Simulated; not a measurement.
⁷¹Ga NMR of the central transition in Ga2S3O12

Cell: a Materials Project structure (computed, not necessarily an observed phase), taken as it stands.

Space group R-3:H (No. 148); a = 8.0806, c = 21.9442 Å, γ = 120.00°.

| site | Wyckoff | site symmetry | x | y | z |
| --- | --- | --- | --- | --- | --- |
| Ga1 | 6c | 3. | 0.0000 | 0.0000 | 0.1438 |
| Ga3 | 6c | 3. | 0.0000 | 0.0000 | 0.3494 |
| S | 18f | 1 | 0.0418 | 0.3770 | 0.4160 |
| O11 | 18f | 1 | 0.1372 | 0.4601 | 0.4739 |
| O17 | 18f | 1 | 0.7726 | 0.8573 | 0.7015 |
| O23 | 18f | 1 | 0.0852 | 0.2263 | 0.4003 |
| O29 | 18f | 1 | 0.8354 | 0.2949 | 0.4228 |

One atom of each set is listed; the run and its k-mesh use a cell of 34 atoms with edges of 8.68, 8.68, 8.68 Å.

The numbers come from a DFT calculation (r2SCAN, plane waves and PAW, scalar-relativistic, 500 eV cutoff, Γ-centred 3×3×3 k-points, Fermi–Dirac smearing 0.02 eV).

⁷¹Ga has I = 3/2 and Q = 107.0 mb (Pyykkö 2018); at 11.7 T its Larmor frequency is ν₀ = 152.3 MHz. Only the quadrupole interaction is simulated: positions count from each site's isotropic chemical shift, and J coupling is left out, as are shift anisotropy and dipolar coupling, which fast spinning averages.

**Question.** Give C_Q, η, the quadrupolar product P_Q = |C_Q|(1 + η²/3)^½, the second-order isotropic shift and the breadth of the pattern (fast magic-angle spinning) for each Ga site.

**Answer.** 

```json
{"site": "Ga1", "first shell": "6 O at 1.95 Å", "C_Q (MHz)": "-1.77", "η": "0.00", "P_Q (MHz)": "1.77", "δ_QIS (ppm)": "-3.39", "breadth (kHz)": "1.11"}
{"site": "Ga3", "first shell": "6 O at 1.95–1.96 Å", "C_Q (MHz)": "0.178", "η": "0.00", "P_Q (MHz)": "0.178", "δ_QIS (ppm)": "-0.0342", "breadth (kHz)": "0.0112"}
```

δ_QIS = −(ν_Q²/30ν₀²)[I(I+1) − 3/4](1 + η²/3) × 10⁶ ppm with ν_Q = 3|C_Q|/[2I(2I−1)]; it falls as 1/B₀² in ppm, and the breadth as 1/B₀ in kHz.

An axis of threefold or higher order runs through Ga1 and Ga3, so V_zz lies along it and η is zero.

The largest force is 0.4 eV/Å, so the atoms aren't at the calculated equilibrium and relaxing them would move these values.

Hardware: 1 thread of Intel Xeon 6975P-C (Granite Rapids) (x86_64; 48 cores open to the job, memory cap 2.5 GiB, no GPU), a shared host with a load of 0.6 a core. Wall time 57 s, CPU time 57 s, peak memory 2 GiB.
